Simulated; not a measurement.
# Ba2TiO4 (P4/mmm): reference runs

How does Ba2TiO4 come out in PBE? The cell is run as given and disturbed.

Program: an electronic-structure code. These are calculated values, not measurements. Logs are shortened: lines on timing, memory, paths and dates and some standing lists are left out, and cuts for length are marked.

**1. Starting point**

The structure is tetragonal, space group P4/mmm (No. 123). The conventional cell has a = 3.982 Å, b = 3.982 Å, c = 8.788 Å, α = 90.00°, β = 90.00°, γ = 90.00°. Around Ba (site symmetry 4mm) lie 8 O at 2.81 to 2.82 Å. Ti (site symmetry 4/mmm) is surrounded by 6 O at 1.99 Å. O (site symmetry mmm) is surrounded by 2 Ti at 1.99 Å. O (site symmetry 4mm) is surrounded by 1 Ti at 1.99 Å.

The cell comes from a database or a generator and needn't be the stable form of this composition.

**2. Single point, PBE**

Input file input.yaml:

```yaml
crystal:
  lattice:
    - [3.982053, 0.0, 0.0]
    - [0.0, 3.982053, 0.0]
    - [0.0, 0.0, 8.788151]
  atoms:
    - { symbol: Ba, position: [0.0, 0.0, 0.274429] }
    - { symbol: Ba, position: [0.0, 0.0, 0.725571] }
    - { symbol: Ti, position: [0.5, 0.5, 0.5] }
    - { symbol: O, position: [0.5, 0.0, 0.5] }
    - { symbol: O, position: [0.5, 0.5, 0.273383] }
    - { symbol: O, position: [0.5, 0.5, 0.726617] }
    - { symbol: O, position: [0.0, 0.5, 0.5] }
hamiltonian:
  xc: pbe
  pseudopotentials: { kind: paw }
kpoints:
  mp_grid: { grid: [7, 7, 3] }
scf:
  occupations: { method: fermi_dirac, width: 0.05 }
output:
  forces: true
  stress: true
  eigenvalues: true
```

Potentials or basis: built-in PAW.

The run is started by

```console
> dft run input.yaml --threads 4 --pin off --max-ram 10240MiB --backend cpu --events-out ev --progress --plain --runs-dir out
```

Output:

```text
Warning: RAYON_NUM_THREADS=4 ignored (pool sized by the plan → 4); use --threads N
Engine: dft, x86_64-unknown-linux-gnu
Pseudopotentials: kind: paw
Pseudopotential: Ba, paw, valence charge 10, recommended cutoff 420 eV (normal), Ba.paw
Pseudopotential: Ti, paw, valence charge 12, recommended cutoff 420 eV (normal), Ti.paw
Pseudopotential: O, paw, valence charge 6, recommended cutoff 420 eV (normal), O.paw
Functional definition: PBE
  parameter kappa = 0.804
  parameter beta = 0.06672455060314922
  exchange = pbe_x(kappa = kappa, mu = beta*pi^2/3)
  correlation = pbe_c(beta = beta)
Crystal: 7 atoms, lattice volume = 139.351 Å³
Basis set: ecut = 420 eV, 2709 PW (Γ), exchange–correlation on 54×54×120 points (8 copies of the dense FFT grid, shifted against one another)
Bands: 35, of which v1, the nominal top of the filled ones, is band 28 counted from 1 (27 counted from 0)
Symmetry: 16 space group operations
Space group: P4/mmm (ITA 123), of the structure as read, at distance tolerance 5.2e-5 Å
k-points: 20 of 147
Non-local potential: Ba, projectors of the file, l = 0: 3, l = 1: 2, l = 2: 2, l = 3: 2
Non-local potential: Ti, projectors of the file, l = 0: 3, l = 1: 2, l = 2: 3, l = 3: 1
Non-local potential: O, projectors of the file, l = 0: 2, l = 1: 2, l = 2: 1
PAW form: soft (Blöchl's): semilocal exchange-correlation on the pseudo side does not see the compensation charge
PAW one-centre angular grid: Ba, 194 points (default); XC on 64 Gauss nodes
PAW one-centre angular grid: Ti, 590 points (default); XC on 64 Gauss nodes
PAW one-centre angular grid: O, 110 points (default); XC on 64 Gauss nodes
Initial density: superposition of atomic densities (neutral atoms: chi_scale 0, normalization atom), corrected by the library's trained network
Initial wavefunctions: pseudopotential atomic-orbital guess
Functional: x = pbe(κ = 0.804, μ = 0.2195149727645171), c = pbe(β = 0.06672455060314922)
SCF iter   1: F=—  HF=-16678.755530 eV  |F-HF|=—  |Δ(HF+E_count)|=         —  Δρ=2.26e-3  dr2=1.71e-2  ethr=1.77e-3  ⟨swp⟩=7.7  Hψ=3532  notcnv=0
preconditioner: auto → Resta (q_TF=auto, 2.344 Å⁻¹)  ε∞=4.6  [insulator: Δε(μ)=1.947 eV  Ē_g=10.998 eV  σ=0.050 eV  W_gap=1.00  n_scr=38 (ndim 8)  ℏωp=20.9 eV  f_vac=0.217  D(μ)=0.00/eV (n_scr^D=0)  ε∞_Penn≈4.6]
SCF iter   2: F=—  HF=-16678.755492 eV  |F-HF|=—  |Δ(HF+E_count)|=   3.77e-5  Δρ=1.51e-3  dr2=4.92e-3  ethr=3.06e-5  ⟨swp⟩=2.0  Hψ=1100  notcnv=0  defer=21
SCF iter   3: F=—  HF=-16678.756169 eV  |F-HF|=—  |Δ(HF+E_count)|=   6.76e-4  Δρ=8.28e-4  dr2=2.69e-3  ethr=8.78e-6  ⟨swp⟩=2.0  Hψ=897  notcnv=0  defer=10
automatic band count: iteration 3 solves 34 bands in place of 35: the levels show a gap, and the empty bands left out lie too high to hold charge; the band table lists the bands solved (type scf.n_extra_bands for more)
SCF iter   4: F=—  HF=-16678.756962 eV  |F-HF|=—  |Δ(HF+E_count)|=   7.93e-4  Δρ=5.47e-4  dr2=9.41e-4  ethr=4.80e-6  ⟨swp⟩=2.2  Hψ=1118  notcnv=0  defer=10
SCF iter   5: F=—  HF=-16678.757180 eV  |F-HF|=—  |Δ(HF+E_count)|=   2.18e-4  Δρ=2.57e-4  dr2=1.04e-4  ethr=1.68e-6  ⟨swp⟩=2.0  Hψ=1010  notcnv=0  defer=10
SCF iter   6: F=—  HF=-16678.757300 eV  |F-HF|=—  |Δ(HF+E_count)|=   1.20e-4  Δρ=2.06e-4  dr2=4.78e-5  ethr=1.86e-7  ⟨swp⟩=2.0  Hψ=1165  notcnv=0  defer=10
SCF iter   7: F=—  HF=-16678.756936 eV  |F-HF|=—  |Δ(HF+E_count)|=   3.64e-4  Δρ=4.80e-5  dr2=3.45e-6  ethr=8.53e-8  ⟨swp⟩=2.0  Hψ=1204  notcnv=0  defer=10
SCF iter   8: F=—  HF=-16678.756941 eV  |F-HF|=—  |Δ(HF+E_count)|=   4.60e-6  Δρ=1.19e-5  dr2=2.24e-7  ethr=6.16e-9  ⟨swp⟩=2.0  Hψ=1119  notcnv=0  defer=10
SCF iter   9: F=-16678.756941 eV  HF=-16678.756941 eV  |F-HF|=2.04e-8  |Δ(HF+E_count)|=   3.13e-7  Δρ=2.85e-6  dr2=1.68e-8  ethr=1.79e-10  ⟨swp⟩=9.2  Hψ=3408  notcnv=0
SCF 1 converged in 9 iterations: F = -16678.756941 eV  dr2 = 1.68e-8
SCF converged after 9 iterations
Free energy (F): -16678.756941 eV
Harris-Foulkes:  -16678.756941 eV  (|F-HF|=2.04e-8)
Internal energy: -16678.756941 eV  (E = F + TS)
E sigma→0 (E₀):  -16678.756941 eV
Fermi energy:    7.683845 eV
--- Per-component energies (eV) ---
  E_band       = -335.819463
  E_kinetic    = 1311.650914
  E_local      = -6454.628402  (includes V_loc(G=0)·N_el)
  E_nonlocal   = 308.079844
  E_hartree    = 2827.732671
  E_xc         = -734.134773
  E_vxc        = -776.872354  (∫ρ·V_xc dr)
  E_paw        = -12127.684066  (= ΣΔE_a)
  E_vpaw       = -379.516381  (= ΣTr[D̂ρ^β])
  E_aug_tail   = 0.009862  (compensation charges beyond the density's cutoff)
  E_ewald      = -1809.782992
  E_smearing   = -0.000000  (= −TS)
  E_closure    = -0.000000  (closes the sum)
  Σ components = -16678.756941   (vs F -16678.756941, Δ=0.00e0)
--- Forces (eV/Å), atoms counted from 1 ---
  atom   1  Ba     0.00000000     0.00000000     0.22280831
  atom   2  Ba    -0.00000000     0.00000000    -0.22280831
  atom   3  Ti     0.00000000     0.00000000     0.00000000
  atom   4  O      0.00000000    -0.00000000     0.00000000
  atom   5  O      0.00000000     0.00000000     0.11889395
  atom   6  O      0.00000000     0.00000000    -0.11889395
  atom   7  O      0.00000000     0.00000000     0.00000000
  max |Σ_I F_I| component: 4.65e-29 eV/Å
--- Stress (GPa, compression-positive) ---
       -1.526332       0.000000       0.000000
        0.000000      -1.526332       0.000000
        0.000000       0.000000      -0.825570
  P = ⅓ Tr σ = -1.2927 GPa (-12.927 kbar)
--- Band table (eV; the first three rows and the last of 20) ---
  k-point 0: bands = ["-49.5918", "-25.8857", "-25.8857", "-25.7506", "-19.0443", "-18.9830", "-10.5338", "-9.7367", "-8.6980", "-8.4185", "-4.3569", "-4.1902", "-4.0059", "-4.0059", "-3.9159", "-3.9159", "3.9668", "3.9668", "4.5510", "4.6473", "4.8373", "5.5832", "5.5832", "5.6927", "5.6927", "6.3754", "6.5972", "6.5972", "8.6080", "8.7768", "9.7077", "9.7077", "10.6169", "10.8515"]
  k-point 1: bands = ["-49.5918", "-25.8857", "-25.8857", "-25.7506", "-19.0421", "-18.9853", "-10.5329", "-9.7367", "-8.6965", "-8.4201", "-4.4178", "-4.1292", "-4.0025", "-4.0025", "-3.9194", "-3.9194", "3.9680", "3.9680", "4.6191", "4.6364", "4.8364", "5.5850", "5.5850", "5.6909", "5.6909", "6.1662", "6.5995", "6.5995", "8.6080", "9.2250", "9.6932", "9.6932", "10.7026", "10.8547"]
  k-point 2: bands = ["-49.5917", "-25.8968", "-25.8853", "-25.7499", "-19.0274", "-18.9699", "-10.4673", "-9.7239", "-8.7481", "-8.4826", "-4.3356", "-4.2643", "-3.9799", "-3.9241", "-3.9147", "-3.8870", "3.7270", "3.9726", "4.3062", "4.5434", "4.7622", "5.3026", "5.3471", "5.5208", "5.8388", "6.2203", "6.4618", "6.5463", "8.9750", "8.9828", "9.7216", "9.7488", "10.9688", "11.1960"]
  k-point 19: bands = ["-49.5900", "-25.9380", "-25.9378", "-25.7447", "-18.8929", "-18.8600", "-9.6774", "-9.6155", "-8.8131", "-8.5073", "-4.6713", "-4.6233", "-4.5466", "-4.2854", "-4.1999", "-4.1687", "2.3576", "2.7992", "3.1696", "4.0179", "4.0735", "4.6213", "5.9227", "6.2318", "6.2632", "6.4409", "6.4920", "6.5867", "10.6403", "10.6693", "10.7101", "11.0523", "11.3752", "11.8616"]
```

Run time: 1.2 s. Hardware: 4 threads of Intel Xeon Platinum 8488C (Sapphire Rapids), shared host; peak memory 0.56 GiB.

Results:

```yaml
Free_energy: -16678.7569 eV
Pressure: -1.3 GPa
Largest_force: 0.223 eV/Å
Band_gap_on_the_k_mesh: 1.94 eV, indirect (least direct gap 2.01 eV)
```

Forces in eV/Å, atoms in the order of the input:
```
Ba   0.000  0.000  0.223
Ba   0.000  0.000 -0.223
Ti   0.000  0.000  0.000
O    0.000  0.000  0.000
O    0.000  0.000  0.119
O    0.000  0.000 -0.119
O    0.000  0.000  0.000
```

Caveat: odd divisions of the mesh miss points on the zone boundary, where band edges often lie, so the gap on the mesh can be too wide; the pressure holds a Pulay correction of +0.3 GPa for the finite cutoff; spin-orbit coupling is left out, which moves the levels of the heavy elements. A k mesh can miss the band edges.

**3. Single point, PBE (atoms moved at random, drawn with an rms of 0.05 Å)**

Input file input.yaml:

```yaml
crystal:
  lattice:
    - [3.982053, 0.0, 0.0]
    - [0.0, 3.982053, 0.0]
    - [0.0, 0.0, 8.788151]
  atoms:
    - { symbol: Ba, position: [-0.009068, 0.004544, 0.277766] }
    - { symbol: Ba, position: [0.012982, -0.007385, 0.729584] }
    - { symbol: Ti, position: [0.502091, 0.499929, 0.503804] }
    - { symbol: O, position: [0.506885, 0.008557, 0.497253] }
    - { symbol: O, position: [0.505896, 0.507612, 0.275633] }
    - { symbol: O, position: [0.494046, 0.502365, 0.725016] }
    - { symbol: O, position: [-0.005915, 0.498129, 0.50171] }
hamiltonian:
  xc: pbe
  pseudopotentials: { kind: paw }
kpoints:
  mp_grid: { grid: [7, 7, 3] }
scf:
  occupations: { method: fermi_dirac, width: 0.05 }
output:
  forces: true
  stress: true
  eigenvalues: true
```

Potentials or basis: built-in PAW.

The run is started by

```console
> dft run input.yaml --threads 4 --pin off --max-ram 10240MiB --backend cpu --events-out ev --progress --plain --runs-dir out
```

Output:

```text
Warning: RAYON_NUM_THREADS=4 ignored (pool sized by the plan → 4); use --threads N
[... 10 set-up lines as earlier in the session ...]
Crystal: 7 atoms, lattice volume = 139.351 Å³
Basis set: ecut = 420 eV, 2709 PW (Γ), exchange–correlation on 54×54×120 points (8 copies of the dense FFT grid, shifted against one another)
Bands: 35, of which v1, the nominal top of the filled ones, is band 28 counted from 1 (27 counted from 0)
Symmetry: 1 space group operations
Space group: P1 (ITA 1), of the structure as read, at distance tolerance 5.2e-5 Å
k-points: 74 of 147 (time reversal used)
[... 38 lines left out ...]
  E_paw        = -12127.816722  (= ΣΔE_a)
  E_vpaw       = -379.687631  (= ΣTr[D̂ρ^β])
  E_aug_tail   = 0.009848  (compensation charges beyond the density's cutoff)
  E_ewald      = -1793.104914
  E_smearing   = -0.000000  (= −TS)
  E_closure    = 0.000000  (closes the sum)
  Σ components = -16678.714428   (vs F -16678.714428, Δ=0.00e0)
--- Forces (eV/Å), atoms counted from 1 ---
  atom   1  Ba     0.08260249    -0.01728770     0.13178875
  atom   2  Ba    -0.11646688     0.08757541    -0.46190589
  atom   3  Ti     0.05797479    -0.07085467    -0.77387471
  atom   4  O     -0.23682846    -0.27144206     0.43448717
  atom   5  O     -0.15352663     0.00873739     0.05958047
  atom   6  O      0.00739237     0.08463661     0.38245721
  atom   7  O      0.35884985     0.17863099     0.22749460
  max |Σ_I F_I| component: 2.76e-5 eV/Å
--- Stress (GPa, compression-positive) ---
       -1.178825      -0.019468      -0.099993
       -0.019468      -1.236206       0.447713
       -0.099993       0.447713       0.019410
  P = ⅓ Tr σ = -0.7985 GPa (-7.985 kbar)
--- Band table (eV; the first three rows and the last of 74) ---
  k-point 0: bands = ["-49.5015", "-25.7983", "-25.7974", "-25.6806", "-19.2253", "-18.7978", "-10.4744", "-9.6696", "-8.8518", "-8.2918", "-4.4901", "-4.1704", "-4.1680", "-4.0492", "-3.7470", "-3.7419", "4.0137", "4.0221", "4.4904", "4.6985", "4.8834", "5.4949", "5.5379", "5.6602", "5.7367", "6.4116", "6.6627", "6.6883", "8.6977", "8.7352", "9.8210", "9.8350", "10.5786", "10.9484"]
  k-point 1: bands = ["-49.5015", "-25.7983", "-25.7974", "-25.6806", "-19.2250", "-18.7981", "-10.4735", "-9.6697", "-8.8510", "-8.2925", "-4.5204", "-4.1698", "-4.1674", "-4.0188", "-3.7478", "-3.7426", "4.0151", "4.0233", "4.5496", "4.6900", "4.8829", "5.4946", "5.5370", "5.6606", "5.7367", "6.2072", "6.6644", "6.6904", "8.6978", "9.1728", "9.8070", "9.8241", "10.6542", "10.9496"]
  k-point 2: bands = ["-49.5013", "-25.8092", "-25.7972", "-25.6799", "-19.2103", "-18.7829", "-10.4089", "-9.6576", "-8.9024", "-8.3540", "-4.4981", "-4.1828", "-4.1398", "-4.0326", "-3.7324", "-3.6971", "3.7720", "4.0270", "4.3224", "4.4848", "4.8182", "5.2561", "5.3970", "5.5185", "5.7703", "6.2856", "6.5267", "6.6145", "8.9267", "9.0737", "9.8377", "9.8552", "10.9185", "11.2887"]
  k-point 73: bands = ["-49.5004", "-25.8529", "-25.8066", "-25.6767", "-19.1375", "-18.7088", "-10.1254", "-9.5345", "-9.0458", "-8.5428", "-4.5445", "-4.2749", "-4.1828", "-4.0367", "-3.7907", "-3.6378", "2.6405", "3.5205", "3.7724", "4.1272", "4.3220", "4.5164", "5.1683", "5.3770", "5.5057", "6.0221", "6.3407", "6.5545", "10.0672", "10.1601", "10.4156", "10.5888", "11.1004", "12.1669"]
```

Wall time 5.6 s (4 threads of Intel Xeon Platinum 8488C (Sapphire Rapids), shared host); peak memory 0.66 GiB.

Results:

```
Free energy            : -16678.7144 eV
Pressure               : -0.8 GPa
Largest force          : 0.779 eV/Å
Band gap on the k mesh : 1.94 eV, indirect (least direct gap 2.01 eV)
```

Forces on the atoms (eV/Å):
```
Ba   0.083 -0.017  0.132
Ba  -0.116  0.088 -0.462
Ti   0.058 -0.071 -0.774
O   -0.237 -0.271  0.434
O   -0.154  0.009  0.060
O    0.007  0.085  0.382
O    0.359  0.179  0.227
```

Levels at points of the mesh, in eV from the valence-band top:
| k point | band 25 | band 26 | band 27 | band 28 | band 29 | band 30 | band 31 | band 32 |
| --- | --- | --- | --- | --- | --- | --- | --- | --- |
| (0.00, 0.00, 0.00) | -1.02 | -0.35 | -0.10 | -0.07 | 1.94 | 1.98 | 3.06 | 3.08 |

Caveat: odd divisions of the mesh miss points on the zone boundary, where band edges often lie, so the gap on the mesh can be too wide; the pressure holds a Pulay correction of +0.3 GPa for the finite cutoff; spin-orbit coupling is left out, which moves the levels of the heavy elements.
